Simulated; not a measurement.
Suppose ZrS₃ takes space group P-6m2 (No. 187), with Zr on 1b; S on 3j.

All numbers below come from DFT PBE, scalar-relativistic, plane waves, PAW. Cutoff 420 eV, Γ-centred mesh, Gaussian smearing, no spin polarisation.

Formation energies are uncorrected and refer to the elements' standard structures at the same level.

**Question.** Which cell and coordinates does it relax to?

**Answer.**

Space group P-6m2 (No. 187). a = 5.936 Å, b = 5.936 Å, c = 3.541 Å, α = 90.00°, β = 90.00°, γ = 120.00°
| atom | site | symmetry | x | y | z |
| --- | --- | --- | --- | --- | --- |
| Zr | 1b | -6m2 | 0.0000 | 0.0000 | 0.5000 |
| S | 3j | mm2 | 0.8221 | 0.1779 | 0.0000 |

Zr has 6 S at 2.55 Å; around S lie 2 Zr at 2.55 Å and 2 S at 2.77 Å. Another local minimum with the same sites may exist.

**Question.** And its energy and gap?

**Answer.** The energy over the elements is −0.69 eV/atom. The gap on the 12×12×14 mesh of the 4-atom cell is 0 eV (a metal).

The last run used Gaussian smearing of 0.10 eV. The reference form of S is held partly by dispersion forces, which this level lacks. A structure relaxed within its symmetry needn't be a true minimum. Another cell of ZrS3 relaxed alike, in P2_1/m (a Materials Project cell), lies 0.55 eV/atom lower, so this cell isn't the stable form at this level.

Wall times, where recorded: PBE single point (2 runs, 4 atoms), 3.5 to 7.4 s each; PBE cell relaxation (4 runs, 4 to 8 atoms), 9.1 s to 2.2 min each. They ran on one thread of Arm Neoverse V2. The times give a sense of scale, and aren't a controlled comparison. The hosts were shared, and the program was a development build.
